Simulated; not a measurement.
# Property card for ZnSnO₃

Method: DFT PBE, scalar-relativistic, plane waves, PAW.

Cutoff 420 eV; k points 6×6×6 on the computed 10-atom cell (Γ-centred); Gaussian smearing, width 0.02 eV; no spin polarisation.

The structure is relaxed at this level of theory with its symmetry kept. Whether it is the stable form of this composition wasn't checked.

The structure is trigonal, space group R3c (No. 161). Conventional cell: a = 5.342 Å, b = 5.342 Å, c = 14.210 Å, α = 90.00°, β = 90.00°, γ = 120.00°. Zn (site symmetry 3) has 3 O at 2.02 Å as nearest neighbours. Around Sn (site symmetry 3) lie 6 O at 2.07 to 2.13 Å. O (site symmetry 1) has 1 Zn at 2.02 Å and 2 Sn at 2.07 to 2.13 Å as nearest neighbours.

| Item | Value |
| --- | --- |
| Volume per atom | 11.71 Å³ |
| Formation energy from the elements' standard states (uncorrected) | -1.494 eV/atom |
| Kohn–Sham band gap | 1.10 eV, direct at Γ |
| Löwdin character of the top 1 eV of the valence band | O 2p 87 %, Zn 3d 10 % |
| Löwdin character of the lowest 1 eV of the conduction band | Sn 5s 31 %, O 2p 26 %, O 2s 23 %, Zn 4s 17 % |
| Electron masses at the edge by Cartesian direction of the computed cell, whose vectors are (2.671, 1.542, 4.737), (-2.671, 1.542, 4.737), (0.000, -3.084, 4.737) Å (m_e; degenerate bands sorted by energy; no spin-orbit coupling) | x: 0.18; y: 0.18; z: 0.17 |
| Hole masses at the edge by Cartesian direction of the computed cell, whose vectors are (2.671, 1.542, 4.737), (-2.671, 1.542, 4.737), (0.000, -3.084, 4.737) Å (m_e; degenerate bands sorted by energy; no spin-orbit coupling) | x: 5.8, 0.94; y: 4.9, 0.95; z: 12, 12 |
| Bulk modulus | 161 GPa |
| Its pressure derivative | 4.5 |
| Electronic dielectric constant xx, yy, zz of the computed cell, whose vectors are (2.671, 1.542, 4.737), (-2.671, 1.542, 4.737), (0.000, -3.084, 4.737) Å (independent particles) | 5.2, 5.2, 5.1 |
| Bader charges (e) | Zn (2 in the cell) 1.28, Sn (2 in the cell) 2.42, O (6 in the cell) -1.23 |

Timing: 15 of the runs behind this (inputs of 2 to 10 atoms) took 6.6 s to 4.6 min of wall time each (median 52 s), on 1 to 2 threads of Arm Neoverse N1 or Intel Xeon Platinum 8375C (Ice Lake), where recorded. Among them: PBE fixed-volume relaxation (7 runs), 47 to 69 s each on 2 threads; PBE single point, 96 s on 2 threads; PBE cell relaxation, 3 min on 2 threads. The times give a sense of scale, and aren't a controlled comparison. Some hosts were shared with other jobs. The program was a development build.
